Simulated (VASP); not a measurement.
# GaAs (P6_3mc) in VASP: further runs

One crystal, GaAs, is run at these levels: PBE; tasks: band structure.

Program: VASP 6.6.1. These are calculated values, not measurements. Logs are shortened: lines on timing, memory, paths and dates and some standing lists are left out, and cuts for length are marked.

## Step 1: Starting point

Symmetry: P6_3mc, No. 186, hexagonal system. Conventional cell: a = 3.994 Å, b = 3.994 Å, c = 6.586 Å, α = 90.00°, β = 90.00°, γ = 120.00°. Around As (site symmetry 3m) lie 4 Ga at 2.45 to 2.46 Å. Ga (site symmetry 3m) is surrounded by 4 As at 2.45 to 2.46 Å.

Measurements of this composition are mostly on another form, of space group No. 216.

## Step 2: Band structure, PBE

Contents of POSCAR:

```
GaAs
1.0
    3.9935904432      0.0000000000      0.0000000000
   -1.9967952216      3.4585507761      0.0000000000
    0.0000000000      0.0000000000      6.5861091900
As Ga
2 2
Direct
    0.6666666667      0.3333333333      0.8740159000
    0.3333333333      0.6666666667      0.3740159000
    0.6666666667      0.3333333333      0.4999841000
    0.3333333333      0.6666666667      0.9999841000
```

Contents of INCAR.step1:

```
SYSTEM = GaAs
PREC = Accurate ; ENCUT = 600
EDIFF = 1E-7 ; ISMEAR = -1
SIGMA = 0.05 ; LREAL = .FALSE.
LASPH = .TRUE. ; NELM = 80
ALGO = Normal ; ISIF = 2
LWAVE = .FALSE. ; LCHARG = .TRUE.
GGA = PE
```

Contents of KPOINTS.step1:

```
Automatic mesh
0
G
  8 8 4
  0 0 0
```

Contents of INCAR.step2:

```
SYSTEM = GaAs
PREC = Accurate ; ENCUT = 600
EDIFF = 1E-7 ; ISMEAR = 0
SIGMA = 0.05 ; LREAL = .FALSE.
LASPH = .TRUE. ; NELM = 80
ALGO = Normal ; ISIF = 2
LWAVE = .FALSE. ; LCHARG = .FALSE.
GGA = PE ; ICHARG = 11
```

Contents of KPOINTS.step2:

```
path GMKGALHA,LM,KH
10
line-mode
reciprocal
 0.0000000000  0.0000000000  0.0000000000  G
 0.5000000000  0.0000000000  0.0000000000  M

 0.5000000000  0.0000000000  0.0000000000  M
 0.3333333333  0.3333333333  0.0000000000  K

 0.3333333333  0.3333333333  0.0000000000  K
 0.0000000000  0.0000000000  0.0000000000  G

 0.0000000000  0.0000000000  0.0000000000  G
 0.0000000000  0.0000000000  0.5000000000  A

 0.0000000000  0.0000000000  0.5000000000  A
 0.5000000000  0.0000000000  0.5000000000  L

 0.5000000000  0.0000000000  0.5000000000  L
 0.3333333333  0.3333333333  0.5000000000  H

 0.3333333333  0.3333333333  0.5000000000  H
 0.0000000000  0.0000000000  0.5000000000  A

 0.5000000000  0.0000000000  0.5000000000  L
 0.5000000000  0.0000000000  0.0000000000  M

 0.3333333333  0.3333333333  0.0000000000  K
 0.3333333333  0.3333333333  0.5000000000  H
```

Potentials or basis: VASP PAW PBE potentials, release 64 (As_GW, Ga_d_GW).

Started as:

```console
$ cat potpaw_PBE.64/As_GW/POTCAR potpaw_PBE.64/Ga_d_GW/POTCAR > POTCAR
$ cp INCAR.step1 INCAR
$ cp KPOINTS.step1 KPOINTS
$ mpirun -np 1 vasp_std > vasp.out
$ cp INCAR.step2 INCAR
$ cp KPOINTS.step2 KPOINTS
$ mpirun -np 1 vasp_std > vasp.out
```

OUTCAR:

```text
SYSTEM = GaAs
   PREC = Accurate
   ENCUT = 600
   EDIFF = 1E-7
   ISMEAR = 0
   LREAL = .FALSE.
   LASPH = .TRUE.
   NELM = 80
   ISIF = 2
   GGA = PE
   ICHARG = 11

 ion  position               nearest neighbor table
   1  0.667  0.333  0.874-   4 2.45   4 2.45   4 2.45   3 2.46
   2  0.333  0.667  0.374-   3 2.45   3 2.45   3 2.45   4 2.46
   3  0.667  0.333  0.500-   2 2.45   2 2.45   2 2.45   1 2.46
   4  0.333  0.667  1.000-   1 2.45   1 2.45   1 2.45   2 2.46

  LATTYP: Found a hexagonal cell.
 ALAT       =     3.9935904432
 C/A-ratio  =     1.6491699096

  Lattice vectors:

 A1 = (   3.9935904432,   0.0000000000,   0.0000000000)
 A2 = (  -1.9967952216,   3.4585507761,   0.0000000000)
 A3 = (   0.0000000000,   0.0000000000,   6.5861091900)

Analysis of symmetry for initial positions (statically):
=====================================================================
 Subroutine PRICEL returns:
 Original cell was already a primitive cell.

 Routine SETGRP: Setting up the symmetry group for a
 hexagonal supercell.

 Subroutine GETGRP returns: Found 12 space group operations
 (whereof  6 operations were pure point group operations)
 out of a pool of 24 trial point group operations.

The static configuration has the point symmetry C_3v.
 The point group associated with its full space group is C_6v.

Analysis of symmetry for dynamics (positions and initial velocities):
=====================================================================
 Subroutine PRICEL returns:
 Original cell was already a primitive cell.

 Routine SETGRP: Setting up the symmetry group for a
 hexagonal supercell.

 Subroutine GETGRP returns: Found 12 space group operations
 (whereof  6 operations were pure point group operations)
 out of a pool of 24 trial point group operations.

The dynamic configuration has the point symmetry C_3v.
 The point group associated with its full space group is C_6v.

 Subroutine INISYM returns: Found 12 space group operations
 (whereof  6 operations are pure point group operations),
 and found     1 'primitive' translations

----------------------------------------------------------------------------------------

                                     Primitive cell

  volume of cell :      90.9676

[... 83 lines left out ...]
   ENCUT  =  600.0 eV  44.10 Ry    6.64 a.u.   7.98  7.98 13.15*2*pi/ulx,y,z
   NELM   =     80;   NELMIN=  2; NELMDL=  0     # of ELM steps
   EDIFF  = 0.1E-06   stopping-criterion for ELM
   LREAL  =      F    real-space projection
   EDIFFG = 0.1E-05   stopping-criterion for IOM
   NSW    =      0    number of steps for IOM
   IBRION =     -1    ionic relax: 0-MD 1-quasi-New 2-CG
   NFREE  =      0    steps in history (QN), initial steepest desc. (CG)
   ISIF   =      2    stress and relaxation
   ISYM   =      2    0-nonsym 1-usesym 2-fastsym
   POTIM  = 0.5000    time-step for ionic-motion
   TEBEG  =    0.0;   TEEND  =   0.0 temperature during run
   PSTRESS=    0.0 pullay stress
   NELECT =      36.0000    total number of electrons
   NUPDOWN=      -1.0000    fix difference up-down
   EMIN   =  10.00;   EMAX   =-10.00  energy-range for DOS
   EFERMI =   0.00;   METHOD = LEGACY
   ISMEAR =     0;   SIGMA  =   0.05  broadening in eV -4-tet -1-fermi 0-gaus
   EFERMI_NEDOS =   21; number of points for ismear=-14 and -15
   IALGO  =     38    algorithm
   IMIX   =      4    mixing-type and parameters
     AMIX     =   0.40;   BMIX     =  1.00
     AMIX_MAG =   1.60;   BMIX_MAG =  1.00
  volume/ion in A,a.u.               =      22.74       153.47
  Fermi-wavevector in a.u.,A,eV,Ry     =   1.201933  2.271323 19.655549  1.444642
  Thomas-Fermi vector in A             =   2.337728
   LORBIT       =      0    0 simple, 1 ext, 2 COOP (PROOUT), +10 PAW based schemes
   GGA     = PE    functional components
   LHFCALC =     F    Hartree Fock is set to
   AEXX    =    0.0000 exact exchange contribution
   IVDW    =     0    specifies the selected vdW correction
   LEPSILON=     F    determine dielectric tensor
   LRPA    =     F    only Hartree local field effects (RPA)
 non-spin polarized calculation
 Gauss-broadening in eV      SIGMA  =   0.05
  energy-cutoff  :      600.00
  volume of cell :       90.97
 maximum number of plane-waves:      3064
 NGX is ok and might be reduce to    32

 number of electron      35.9999993 magnetization

 Free energy of the ion-electron system (eV)
  ---------------------------------------------------
  ext. energy  EPLUGINS =         0.00000000
  ---------------------------------------------------
  free energy    TOTEN  =       -14.92545694 eV

  energy without entropy =      -14.92545694  energy(sigma->0) =      -14.92545694

 E-fermi :   4.1027     XC(G=0):  -9.6400

 val. band max:        3.8823309291   @ k =   0.0000   0.0000   0.0000
 cond. band min:       4.3422489544   @ k =   0.0000   0.0000   0.0000
 fundamental gap:      0.4599180253
 Fermi energy:         4.1026539877

 k-point     1 :       0.0000    0.0000    0.0000
  band No.  band energies     occupation
      1     -11.0837      2.00000
      2     -11.0062      2.00000
      3     -11.0030      2.00000
      4     -11.0030      2.00000
      5     -10.9906      2.00000
      6     -10.9906      2.00000
[... 589 lines left out ...]
     21       7.8488      0.00000
     22       8.2408      0.00000

 [... further k-points ...]

------------------------ aborting loop because EDIFF is reached ----------------------------------------

  FORCE on cell =-STRESS in cart. coord.  units (eV):
  Direction    XX          YY          ZZ          XY          YZ          ZX
  --------------------------------------------------------------------------------------
  -------------------------------------------------------------------------------------
  Total        3.8771524      3.8771524      1.4194862      0.0000000      0.0000000      0.0000000
  in kB       68.2868142     68.2868142     25.0008721      0.0000000      0.0000000      0.0000000
  external PRESSURE =      53.8581668 kB  Pullay stress =       0.0000000 kB

 VOLUME and BASIS-vectors are now :
 -----------------------------------------------------------------------------
  energy-cutoff  :      600.00
  volume of cell :       90.97
      direct lattice vectors                 reciprocal lattice vectors
     3.993590443  0.000000000  0.000000000     0.250401240  0.144569223  0.000000000
    -1.996795222  3.458550776  0.000000000     0.000000000  0.289138447  0.000000000
     0.000000000  0.000000000  6.586109190     0.000000000  0.000000000  0.151834713

 POSITION                                       TOTAL-FORCE (eV/Angst)
 -----------------------------------------------------------------------------------
      1.99680      1.15285      5.75636         0.000000     -0.000000     -0.216171
     -0.00000      2.30570      2.46331         0.000000     -0.000000     -0.216171
      1.99680      1.15285      3.29295        -0.000000      0.000000      0.216171
     -0.00000      2.30570      6.58600        -0.000000     -0.000000      0.216171
 -----------------------------------------------------------------------------------
    total drift:                               -0.000000     -0.000001     -0.064090

  FREE ENERGIE OF THE ION-ELECTRON SYSTEM (eV)
  ---------------------------------------------------
  free  energy   TOTEN  =       -14.9254569407 eV

  energy  without entropy=      -14.9254569407  energy(sigma->0) =      -14.92545694
```

OSZICAR.step1:

```text
N       E                     dE             d eps       ncg     rms          rms(c)
DAV:   1     0.351641926164E+03    0.35164E+03   -0.19521E+04  1320   0.233E+03
DAV:   2     0.189852441025E+02   -0.33266E+03   -0.32722E+03  1434   0.509E+02
DAV:   3    -0.147298688310E+02   -0.33715E+02   -0.33032E+02  1682   0.208E+02
DAV:   4    -0.167539622397E+02   -0.20241E+01   -0.20217E+01  2120   0.511E+01
DAV:   5    -0.167911377124E+02   -0.37175E-01   -0.37168E-01  1978   0.615E+00    0.496E+00
DAV:   6    -0.164955089454E+02    0.29563E+00   -0.68873E-01  1910   0.166E+01    0.271E+00
DAV:   7    -0.164536376688E+02    0.41871E-01   -0.26255E-01  1842   0.362E+00    0.908E-01
DAV:   8    -0.164542792208E+02   -0.64155E-03   -0.15156E-02  1902   0.142E+00    0.143E-01
DAV:   9    -0.164547238743E+02   -0.44465E-03   -0.29247E-03  1834   0.674E-01    0.482E-02
DAV:  10    -0.164550413543E+02   -0.31748E-03   -0.33459E-04  1456   0.115E-01    0.111E-02
DAV:  11    -0.164550726120E+02   -0.31258E-04   -0.40488E-05  1912   0.526E-02    0.420E-03
DAV:  12    -0.164550750805E+02   -0.24684E-05   -0.68447E-06  1414   0.185E-02    0.693E-04
DAV:  13    -0.164550751607E+02   -0.80237E-07   -0.39372E-07  1600   0.716E-03
   1 F= -.16455075E+02 E0= -.16455043E+02  d E =-.649108E-04
```

Wall time 1.7 min (1 thread of AMD EPYC 9R45 (Zen 5), shared host); peak memory 0.33 GiB.

Results:

| Quantity | Value |
| --- | --- |
| Band gap on the k mesh | 0.46 eV, direct |
| Band gap along the path | 0.46 eV, direct |

Levels at the corners of the path, in eV from the valence-band top:
| point | band 14 | band 15 | band 16 | band 17 | band 18 | band 19 | band 20 | band 21 | band 22 |
| --- | --- | --- | --- | --- | --- | --- | --- | --- | --- |
| Γ | -1.25 | -1.25 | -0.18 | 0.00 | 0.00 | 0.46 | 0.70 | 3.48 | 3.48 |
| M | -5.85 | -4.11 | -2.72 | -2.42 | -1.22 | 1.32 | 2.28 | 3.78 | 4.55 |
| M | -5.85 | -4.11 | -2.72 | -2.42 | -1.22 | 1.32 | 2.28 | 3.78 | 4.55 |
| K | -6.29 | -4.54 | -3.07 | -3.07 | -2.83 | 2.22 | 4.70 | 4.70 | 6.28 |
| K | -6.29 | -4.54 | -3.07 | -3.07 | -2.83 | 2.22 | 4.70 | 4.70 | 6.29 |
| Γ | -1.25 | -1.25 | -0.18 | 0.00 | 0.00 | 0.46 | 0.70 | 3.48 | 3.48 |
| Γ | -1.25 | -1.25 | -0.18 | 0.00 | 0.00 | 0.46 | 0.70 | 3.48 | 3.48 |
| A | -4.27 | -0.71 | -0.71 | -0.71 | -0.71 | 1.43 | 1.43 | 4.29 | 4.29 |
| A | -4.27 | -0.71 | -0.71 | -0.71 | -0.71 | 1.43 | 1.43 | 4.29 | 4.29 |
| L | -6.74 | -2.21 | -2.21 | -2.10 | -2.10 | 1.28 | 1.28 | 2.91 | 2.91 |
| L | -6.74 | -2.21 | -2.21 | -2.10 | -2.10 | 1.28 | 1.28 | 2.91 | 2.91 |
| H | -6.73 | -3.85 | -3.85 | -1.75 | -1.75 | 2.04 | 2.04 | 4.73 | 4.73 |
| H | -6.73 | -3.85 | -3.85 | -1.75 | -1.75 | 2.04 | 2.04 | 4.73 | 4.73 |
| A | -4.27 | -0.71 | -0.71 | -0.71 | -0.71 | 1.43 | 1.43 | 4.29 | 4.29 |
| L | -6.74 | -2.21 | -2.21 | -2.10 | -2.10 | 1.28 | 1.28 | 2.91 | 2.91 |
| M | -5.85 | -4.11 | -2.72 | -2.42 | -1.22 | 1.32 | 2.28 | 3.78 | 4.55 |
| K | -6.29 | -4.54 | -3.07 | -3.07 | -2.83 | 2.22 | 4.70 | 4.70 | 6.29 |
| H | -6.73 | -3.85 | -3.85 | -1.75 | -1.75 | 2.04 | 2.04 | 4.73 | 4.73 |

Caveat: the log is that of the step along the path at fixed density, whose energy, stress, charges and moments have no meaning.

## Step 3: Band structure, PBE

Contents of INCAR:

```
SYSTEM = GaAs
PREC = Accurate
ENCUT = 550
EDIFF = 1E-7
ISMEAR = -1
SIGMA = 0.05
LREAL = .False.
LASPH = .True.
NELM = 60
ALGO = Fast
ISIF = 2
LWAVE = .False.
LCHARG = .False.
GGA = PE
NBANDS = 26
```

Contents of KPOINTS:

```
regular mesh
0
Gamma
  8 8 4
  0 0 0
```

POSCAR is that of step 2.

Contents of KPOINTS_OPT:

```
path GMKGALHA,LM,KH
10
line-mode
reciprocal
 0.0000000000  0.0000000000  0.0000000000  G
 0.5000000000  0.0000000000  0.0000000000  M

 0.5000000000  0.0000000000  0.0000000000  M
 0.3333333333  0.3333333333  0.0000000000  K

 0.3333333333  0.3333333333  0.0000000000  K
 0.0000000000  0.0000000000  0.0000000000  G

 0.0000000000  0.0000000000  0.0000000000  G
 0.0000000000  0.0000000000  0.5000000000  A

 0.0000000000  0.0000000000  0.5000000000  A
 0.5000000000  0.0000000000  0.5000000000  L

 0.5000000000  0.0000000000  0.5000000000  L
 0.3333333333  0.3333333333  0.5000000000  H

 0.3333333333  0.3333333333  0.5000000000  H
 0.0000000000  0.0000000000  0.5000000000  A

 0.5000000000  0.0000000000  0.5000000000  L
 0.5000000000  0.0000000000  0.0000000000  M

 0.3333333333  0.3333333333  0.0000000000  K
 0.3333333333  0.3333333333  0.5000000000  H
```

Potentials or basis: VASP PAW PBE potentials, release 64 (As_GW, Ga_d_GW).

Started as:

```console
$ cat potpaw_PBE.64/As_GW/POTCAR potpaw_PBE.64/Ga_d_GW/POTCAR > POTCAR
$ mpirun -np 1 vasp_std > vasp.out
```

Run time: 2.7 min. Hardware: 1 thread of AMD EPYC 9R45 (Zen 5), shared host; peak memory 0.26 GiB.

The run converged. Its results:

```
Free energy             : -16.4501 eV
Pressure                : 2.6 GPa
Largest force           : 0.015 eV/Å
Band gap on the k mesh  : 0.46 eV, direct
Band gap along the path : 0.46 eV, direct
```

Forces on the atoms (eV/Å):
```
As   0.000  0.000 -0.015
As   0.000  0.000 -0.015
Ga   0.000  0.000  0.015
Ga   0.000  0.000  0.015
```

Stress tensor (GPa, compression positive):
```
2.60 0.00 0.00
0.00 2.60 0.00
0.00 0.00 2.49
```

Levels at the corners of the path, in eV from the valence-band top:
```csv
point,band 15,band 16,band 17,band 18,band 19,band 20,band 21,band 22
Γ,-1.25,-0.18,0.00,0.00,0.46,0.70,3.48,3.48
M,-4.11,-2.72,-2.42,-1.22,1.32,2.29,3.79,4.55
M,-4.11,-2.72,-2.42,-1.22,1.32,2.29,3.79,4.55
K,-4.53,-3.07,-3.07,-2.83,2.22,4.71,4.71,6.29
K,-4.53,-3.07,-3.07,-2.83,2.22,4.71,4.71,6.29
Γ,-1.25,-0.18,0.00,0.00,0.46,0.70,3.48,3.48
Γ,-1.25,-0.18,0.00,0.00,0.46,0.70,3.48,3.48
A,-0.71,-0.71,-0.71,-0.71,1.43,1.43,4.29,4.29
A,-0.71,-0.71,-0.71,-0.71,1.43,1.43,4.29,4.29
L,-2.21,-2.21,-2.09,-2.09,1.28,1.28,2.91,2.91
L,-2.21,-2.21,-2.09,-2.09,1.28,1.28,2.91,2.91
H,-3.85,-3.85,-1.75,-1.75,2.04,2.04,4.73,4.73
H,-3.85,-3.85,-1.75,-1.75,2.04,2.04,4.73,4.73
A,-0.71,-0.71,-0.71,-0.71,1.43,1.43,4.29,4.29
L,-2.21,-2.21,-2.09,-2.09,1.28,1.28,2.91,2.91
M,-4.11,-2.72,-2.42,-1.22,1.32,2.29,3.79,4.55
K,-4.53,-3.07,-3.07,-2.83,2.22,4.71,4.71,6.29
H,-3.85,-3.85,-1.75,-1.75,2.04,2.04,4.73,4.73
```

## Step 4: The reference run

An earlier run on the cell as given: functional PBEsol; potentials or basis VASP PAW PBE potentials, release 64 (As, Ga_d); cutoff 520 eV; k mesh 8 × 8 × 4; occupations fermi-dirac, width 0.05 eV; no spin polarisation.

- Pressure: -0.2 GPa
- Largest force: 0.007 eV/Å
- Band gap on the k mesh: 0.41 eV, direct

## Step 5: Summary

```csv
task,level,potentials or basis,cutoff (eV),ladder,gap on the mesh (eV),pressure (GPa),largest force (eV/Å)
band structure,PBE,"VASP PAW PBE potentials, release 64 (As_GW, Ga_d_GW)",600,-,0.46,-,-
band structure,PBE,"VASP PAW PBE potentials, release 64 (As_GW, Ga_d_GW)",550,-,0.46,2.6,0.02
single point,PBEsol,"VASP PAW PBE potentials, release 64 (As, Ga_d)",520,free,0.41,-0.2,0.01
```

Alike in all rows: no spin polarisation; cell as given; k mesh 8 × 8 × 4; smearing fermi-dirac 0.05 eV.

Caveats: the PAW data sets were made with another functional, which shifts forces and pressure a little (some runs).

Total energies depend on the potentials used, so only differences within one code and one set of settings carry meaning.
